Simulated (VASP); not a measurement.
Set up this calculation in VASP 6.6.1, as the native input.

* Task: single point
* Functional: PBEsol
* Potentials or basis: VASP PAW PBE potentials, release 64 (Sc_sv, Ag)
* Cutoff: 520 eV
* k mesh: 6 × 6 × 6
* Occupations: gaussian, width 0.1 eV
* Spin: no spin polarisation
* Dipole correction: no
* Further INCAR settings: ALGO = Normal; EDIFF = 1e-07; NBANDS = 18

The structure of ScAg lies in POSCAR:

```
ScAg
1.0
    3.4120000000      0.0000000000      0.0000000000
    0.0000000000      3.4120000000      0.0000000000
    0.0000000000      0.0000000000      3.4120000000
Sc Ag
1 1
Direct
    0.5000000000      0.5000000000      0.5000000000
    0.0000000000      0.0000000000      0.0000000000
```

One way to write it, as run:

INCAR

```
SYSTEM = ScAg
  PREC = Accurate
  ENCUT = 520
  EDIFF = 1E-7
  ISMEAR = 0
  SIGMA = 0.1
  LREAL = .False.
  LASPH = .True.
  NELM = 100
  ALGO = Normal
  ISIF = 2
  LWAVE = .False.
  LCHARG = .False.
  GGA = PS
  NBANDS = 18
```

KPOINTS

```
Automatic mesh
0
Gamma
  6 6 6
  0 0 0
```

Potentials or basis: VASP PAW PBE potentials, release 64 (Sc_sv, Ag).

Run with:

```console
$ cat potpaw_PBE.64/Sc_sv/POTCAR potpaw_PBE.64/Ag/POTCAR > POTCAR
$ mpirun -np 1 vasp_std > vasp.out
```

Results of the run:

| Property | Result |
| --- | --- |
| Pressure | -2.0 GPa |
| Band gap on the k mesh | none (metal or under the smearing width) |

Caveat: the PAW data sets were made with another functional, which shifts forces and pressure a little.

Run time: 7.4 s on 1 thread of Intel(R) Xeon(R) 6975P-C (Granite Rapids), with other jobs on the host, peak memory 0.16 GiB.
